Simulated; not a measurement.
# TiRh3: how well frozen cores do

The same cell of TiRh3 is computed with full-potential LAPW, PAW with frozen cores and all-electron PAW on datasets made for the crystal, to set the results side by side.

Computed with an electronic-structure code (DFT PBE, scalar-relativistic, unless a step's input says otherwise).

## Step 1: The system as given

Symmetry: Pm-3m, No. 221, cubic system. Conventional cell: a = 3.822 Å, b = 3.822 Å, c = 3.822 Å, α = 90.00°, β = 90.00°, γ = 90.00°. Ti (site symmetry m-3m) is surrounded by 12 Rh at 2.70 Å. Rh (site symmetry 4/mmm) is surrounded by 4 Ti at 2.70 Å and 8 Rh at 2.70 Å.

As a file:

```cif
data_structure
_symmetry_space_group_name_H-M 'Pm-3m'
_symmetry_Int_Tables_number 221
_cell_length_a 3.8220
_cell_length_b 3.8220
_cell_length_c 3.8220
_cell_angle_alpha 90.000
_cell_angle_beta 90.000
_cell_angle_gamma 90.000
_cell_volume 55.83
loop_
_atom_site_label
_atom_site_type_symbol
_atom_site_symmetry_multiplicity
_atom_site_Wyckoff_symbol
_atom_site_fract_x
_atom_site_fract_y
_atom_site_fract_z
_atom_site_occupancy
Ti1 Ti 1 a 0.00000 0.00000 0.00000 1
Rh1 Rh 3 c 0.00000 0.50000 0.50000 1
```

The file gives the conventional cell by its symmetry; the runs use the cell typed in the input.

The geometry is a database entry used as it stands. It may stem from high pressure or temperature, or be incomplete, so it serves as a test cell.

Atoms are numbered in the order of the input: Ti1, Rh2, Rh3, Rh4.

## Step 2: Full-potential LAPW

The input, input.yaml:

```yaml
crystal:
  lattice:
    - [3.822, 0.0, 0.0]
    - [0.0, 3.822, 0.0]
    - [0.0, 0.0, 3.822]
  atoms:
    - { symbol: Ti, position: [0.0, 0.0, 0.0] }
    - { symbol: Rh, position: [0.0, 0.5, 0.5] }
    - { symbol: Rh, position: [0.5, 0.0, 0.5] }
    - { symbol: Rh, position: [0.5, 0.5, 0.0] }
kpoints:
  mp_grid: { grid: [9, 9, 9] }
  band_path:
    path:
      - [0.0, 0.0, 0.0]
      - [0.0, 0.5, 0.0]
      - [0.5, 0.5, 0.0]
      - [0.0, 0.0, 0.0]
      - [0.5, 0.5, 0.5]
      - [0.0, 0.5, 0.0]
      - [0.5, 0.5, 0.5]
      - [0.5, 0.5, 0.0]
    npoints: 8
scf:
  occupations: { method: fermi_dirac, width: 0.08 }
hamiltonian:
  xc: pbe
  pseudopotentials: { kind: all_electron, lapw: { basis_error: 0.001 } }
output:
  forces: true
  stress: true
  eigenvalues: true
  populations: true
  dos: { projected: true, de: 0.2, e_range: [-14, 8] }
```

The program printed:

```text
Ti: projections on atomic orbitals take those of the free atom 1s2 2s2 2p6 3s2 3p6 3d2 4s2, of charge +0.00 (hamiltonian.pseudopotentials.projection_atoms)
Rh: projections on atomic orbitals take those of the free atom 1s2 2s2 2p6 3s2 3p6 3d10 4s2 4p6 4d8 5s1, of charge +0.00 (hamiltonian.pseudopotentials.projection_atoms)
LAPW: plane waves up to 8.477 Å⁻¹, error target 1.0e-3 eV per atom; small_component_spin mean_spin; Ti in spheres of 1.351 Å, 12 of its electrons in bands, Dirac shells []; Rh in spheres of 1.351 Å, 27 of its electrons in bands, Dirac shells []
Engine: dft
Pseudopotentials: kind: all_electron
Pseudopotential: Ti, LAPW, valence charge 12, Koelling and Harmon's equation, gaussian nucleus
Pseudopotential: Rh, LAPW, valence charge 27, Koelling and Harmon's equation, gaussian nucleus
Functional definition: PBE
  parameter kappa = 0.804
  parameter beta = 0.06672455060314922
  exchange = pbe_x(kappa = kappa, mu = beta*pi^2/3)
  correlation = pbe_c(beta = beta)
Crystal: 4 atoms, lattice volume = 55.831 Å³
Basis set: ecut = 273.79811285715584 eV, 587 PW (Γ), exchange–correlation at level 2
Bands: 56, of which v1, the nominal top of the filled ones, is band 47 counted from 1 (46 counted from 0)
Symmetry: 48 space group operations
Space group: Pm-3m (ITA 221), of the structure as read, at distance tolerance 3.8e-5 Å
k-points: 35 of 729
Non-local potential: Ti, projectors of the file, none
Non-local potential: Rh, projectors of the file, none
Initial density: superposition of atomic densities (chi_scale 0.1, normalization cell, long waves kept (reshape's long-wave potential 0.00 eV rms))
Initial wavefunctions: plane waves of lowest kinetic energy (no species holds an atomic orbital)
Functional: x = pbe(κ = 0.804, μ = 0.2195149727645171), c = pbe(β = 0.06672455060314922)
iter 1 solved again at ethr=3.63e-3 eV; its pass at ethr=1.00e-1 eV (dr2=3.38e0 eV) is discarded
SCF iter   1: F=—  HF=-413800.123322 eV  |F-HF|=—  |Δ(HF+E_count)|=         —  Δρ=5.92e-2  dr2=3.38e0  ethr=3.63e-3  ⟨swp⟩=2.0  Hψ=12787  notcnv=0
preconditioner: auto → Kerker (q_TF=auto, 2.970 Å⁻¹)  [metal: Δε(μ)=0.029 eV  Ē_g=6.357 eV  σ=0.080 eV  W_gap=0.09  n_scr=26 (ndim 8)  ℏωp=27.7 eV  f_vac=0.000  D(μ)=3.13/eV (n_scr^D=26)]
SCF iter   2: F=—  HF=-413801.409352 eV  |F-HF|=—  |Δ(HF+E_count)|=    1.29e0  Δρ=7.80e-2  dr2=7.46e0  ethr=3.63e-3  ⟨swp⟩=2.6  Hψ=5622  notcnv=0
SCF iter   3: F=—  HF=-413797.991578 eV  |F-HF|=—  |Δ(HF+E_count)|=    3.42e0  Δρ=2.46e-2  dr2=6.36e-1  ethr=3.63e-3  ⟨swp⟩=2.0  Hψ=5600  notcnv=0
SCF iter   4: F=—  HF=-413798.143662 eV  |F-HF|=—  |Δ(HF+E_count)|=   1.52e-1  Δρ=3.74e-2  dr2=1.84e0  ethr=6.84e-4  ⟨swp⟩=2.1  Hψ=6115  notcnv=0
SCF iter   5: F=—  HF=-413797.767243 eV  |F-HF|=—  |Δ(HF+E_count)|=   3.76e-1  Δρ=7.35e-3  dr2=6.88e-2  ethr=6.84e-4  ⟨swp⟩=2.0  Hψ=5565  notcnv=0
SCF iter   6: F=—  HF=-413797.753544 eV  |F-HF|=—  |Δ(HF+E_count)|=         —  Δρ=2.95e-3  dr2=1.13e-2  ethr=7.39e-5  ⟨swp⟩=2.0  Hψ=5819  notcnv=0
the basis was enlarged: its passes take 932.7 KiB over the memory plan, 1 of 1 planned eigensolver slots
SCF iter   7: F=—  HF=-413797.753833 eV  |F-HF|=—  |Δ(HF+E_count)|=   2.89e-4  Δρ=2.54e-3  dr2=8.65e-3  ethr=1.22e-5  ⟨swp⟩=2.0  Hψ=5819  notcnv=0
iter 8 solved again at ethr=4.53e-7 eV; its pass at ethr=9.30e-6 eV (dr2=4.21e-4 eV) is discarded
SCF iter   8: F=—  HF=-413797.751978 eV  |F-HF|=—  |Δ(HF+E_count)|=   1.85e-3  Δρ=5.73e-4  dr2=4.21e-4  ethr=4.53e-7  ⟨swp⟩=2.0  Hψ=9842  notcnv=0
SCF iter   9: F=—  HF=-413797.751887 eV  |F-HF|=—  |Δ(HF+E_count)|=   9.20e-5  Δρ=1.06e-4  dr2=1.19e-5  ethr=4.53e-7  ⟨swp⟩=2.0  Hψ=5819  notcnv=0
SCF iter  10: F=—  HF=-413797.751883 eV  |F-HF|=—  |Δ(HF+E_count)|=   3.45e-6  Δρ=4.69e-5  dr2=3.08e-6  ethr=1.28e-8  ⟨swp⟩=2.0  Hψ=5819  notcnv=0
SCF iter  11: F=—  HF=-413797.751883 eV  |F-HF|=—  |Δ(HF+E_count)|=   4.85e-8  Δρ=4.02e-5  dr2=2.21e-6  ethr=3.31e-9  ⟨swp⟩=2.0  Hψ=5819  notcnv=0
SCF iter  12: F=-413797.751883 eV  HF=-413797.751883 eV  |F-HF|=2.48e-8  |Δ(HF+E_count)|=   4.30e-7  Δρ=3.88e-6  dr2=1.93e-8  ethr=2.38e-9  ⟨swp⟩=2.0  Hψ=5819  notcnv=0
SCF 1 converged in 12 iterations: F = -413797.751883 eV  dr2 = 1.93e-8
NSCF: frozen V_eff on 57 k-points
SCF converged after 12 iterations
Free energy (F): -413797.751883 eV
Harris-Foulkes:  -413797.751883 eV  (|F-HF|=2.48e-8)
Internal energy: -413797.675135 eV  (E = F + TS)
E sigma→0 (E₀):  -413797.713509 eV
Entropy (-TS):   -0.076747 eV (-19.187 meV/atom)
Fermi energy:    22.322505 eV
--- Per-component energies (eV) ---
  E_band       = -8522.564509
  E_kinetic    = 430324.529253
  E_xc         = -12492.002133
  E_electrostatic = -831630.202255  (all electrons and nuclei)
  E_smearing   = -0.076747  (= −TS)
  E_closure    = 0.000000  (closes the sum)
  E_atoms      = -413766.700808  (free atoms, spherical and without spin; not in F)
  Σ components = -413797.751883   (vs F -413797.751883, Δ=0.00e0)
  Basis errors (estimates in eV, not in F): energy 1.7e-4 per atom: plane waves 1.3e-4 (9.3e-5 summed), levels above the bands 1.7e-50, relativity 5.0e-8, radial functions 4.4e-5, core shells 2.7e-7; eigenvalues (radial functions only) 9.5e-7; not estimated: angular momenta, meshes, grids; target (lapw.basis_error) 1.0e-3; muffin-tin radii Ti 1.351 Å, Rh 1.351 Å
--- Forces (eV/Å), atoms counted from 1 ---
  atom   1  Ti    -0.00000000    -0.00000000     0.00000000
  atom   2  Rh     0.00000000     0.00000000    -0.00000000
  atom   3  Rh    -0.00000000    -0.00000000     0.00000000
  atom   4  Rh    -0.00000000     0.00000000     0.00000000
  max |Σ_I F_I| component: 1.25e-30 eV/Å
--- Stress (GPa, compression-positive) ---
        5.110434      -0.000000       0.000000
       -0.000000       5.110434       0.000000
        0.000000       0.000000       5.110434
  P = ⅓ Tr σ = 5.1104 GPa (51.104 kbar)
--- Band table (eV; the first three rows and the last of 35) ---
  k-point 0: bands = ["-274.1989", "-274.1989", "-274.1989", "-274.1934", "-274.1934", "-274.1934", "-274.1934", "-274.1934", "-274.1934", "-274.1798", "-274.1798", "-274.1798", "-274.1425", "-274.1425", "-274.1425", "-56.1270", "-56.0204", "-56.0204", "-34.6364", "-24.2061", "-24.2061", "-24.2061", "-23.9172", "-23.9172", "-23.9172", "-23.7322", "-23.7322", "-23.7322", "-10.8799", "-10.8799", "-10.8799", "14.9577", "16.5338", "16.9289", "16.9289", "17.2023", "17.2023", "17.2023", "20.2190", "20.2190", "20.2190", "22.0735", "22.0735", "23.1161", "23.5985", "23.5985", "23.5985", "24.9524", "24.9524", "25.5944", "25.5944", "25.5944", "25.9176", "25.9176", "25.9176", "34.4712"]
  k-point 1: bands = ["-274.1989", "-274.1989", "-274.1989", "-274.1934", "-274.1934", "-274.1934", "-274.1934", "-274.1934", "-274.1934", "-274.1798", "-274.1798", "-274.1798", "-274.1425", "-274.1425", "-274.1425", "-56.1241", "-56.0233", "-56.0204", "-34.6365", "-24.1979", "-24.1979", "-24.1925", "-23.9197", "-23.9197", "-23.9181", "-23.7470", "-23.7382", "-23.7382", "-10.8845", "-10.8810", "-10.8810", "15.1207", "16.6388", "17.0058", "17.0562", "17.2649", "17.3051", "17.3051", "20.1186", "20.2754", "20.2754", "21.9453", "22.0956", "22.9860", "23.0717", "23.0717", "23.5989", "24.7061", "24.8674", "24.9721", "24.9721", "25.4379", "25.5893", "26.9840", "26.9840", "34.3878"]
  k-point 2: bands = ["-274.1989", "-274.1989", "-274.1989", "-274.1934", "-274.1934", "-274.1934", "-274.1934", "-274.1934", "-274.1934", "-274.1798", "-274.1798", "-274.1798", "-274.1425", "-274.1425", "-274.1425", "-56.1160", "-56.0313", "-56.0203", "-34.6369", "-24.1751", "-24.1751", "-24.1532", "-23.9278", "-23.9278", "-23.9202", "-23.7891", "-23.7532", "-23.7532", "-10.8961", "-10.8836", "-10.8836", "15.5882", "16.9297", "17.2101", "17.4156", "17.4442", "17.6095", "17.6095", "19.8447", "20.4143", "20.4143", "21.5929", "22.0550", "22.0550", "22.1402", "22.6155", "23.5999", "23.6607", "24.3809", "24.3809", "24.6623", "24.7985", "25.5770", "28.4405", "28.4405", "34.1453"]
  k-point 34: bands = ["-274.1989", "-274.1989", "-274.1989", "-274.1934", "-274.1934", "-274.1934", "-274.1934", "-274.1934", "-274.1934", "-274.1798", "-274.1798", "-274.1798", "-274.1425", "-274.1425", "-274.1425", "-56.0576", "-56.0543", "-56.0543", "-34.6344", "-24.3370", "-24.1648", "-24.1642", "-24.1642", "-23.7651", "-23.7651", "-23.7606", "-23.7481", "-23.7481", "-10.8946", "-10.8927", "-10.8927", "16.9813", "17.0371", "17.1119", "17.1119", "19.4356", "19.4356", "19.5548", "20.0707", "20.2502", "20.2502", "20.7250", "20.7250", "22.3987", "22.3987", "22.7780", "23.1313", "23.1775", "23.8935", "23.8935", "24.7898", "24.7898", "25.2920", "25.2930", "25.2930", "31.2568"]
--- Löwdin populations: 4 sites ---
  site symbol       q [e]
     0     Ti     21.5805
     1     Rh     45.0182
     2     Rh     45.0182
     3     Rh     45.0182
  spilling = 0.002325 (of n_electrons = 157.000000)
```

Wall time 41 s (1 thread, shared host).

Result: pressure 5.11 GPa; no gap.

At the corners of the path (eV, zero at the Fermi level):

```
point  band 43  band 44  band 45  band 46  band 47  band 48  band 49
    Γ    -0.25     0.79     1.28     1.28     1.28     2.63     2.63
    X    -1.26    -1.13    -1.13    -0.94     0.04     1.04     1.04
    M    -1.63    -1.56    -1.56    -1.17    -0.79    -0.78     1.42
    Γ    -0.25     0.79     1.28     1.28     1.28     2.63     2.63
    R    -1.59     0.85     0.85     0.85     1.01     1.06     1.06
    X    -1.26    -1.13    -1.13    -0.94     0.04     1.04     1.04
    R    -1.59     0.85     0.85     0.85     1.01     1.06     1.06
    M    -1.63    -1.56    -1.56    -1.17    -0.79    -0.78     1.42
```

States per cell, counted by energy window (eV from the Fermi level, on a grid of 0.20 eV):

```
from  to  total  Rh 4d  Ti 3d  Rh 5s
  -8  -7   0.01   0.00   0.00   0.01
  -7  -6   0.26   0.01   0.00   0.17
  -6  -5   1.36   0.64   0.05   0.51
  -5  -4   6.97   5.41   0.53   0.69
  -4  -3   4.88   4.27   0.34   0.16
  -3  -2   5.34   4.56   0.34   0.29
  -2  -1   6.81   5.60   0.80   0.29
  -1   0   5.09   3.93   0.67   0.18
   0   1   2.82   2.11   0.41   0.09
   1   2   4.37   1.24   2.86   0.12
   2   3   4.39   1.29   2.69   0.27
   3   4   1.68   0.39   0.62   0.43
   4   5   0.79   0.09   0.19   0.15
```

[end of part 1 of 2]
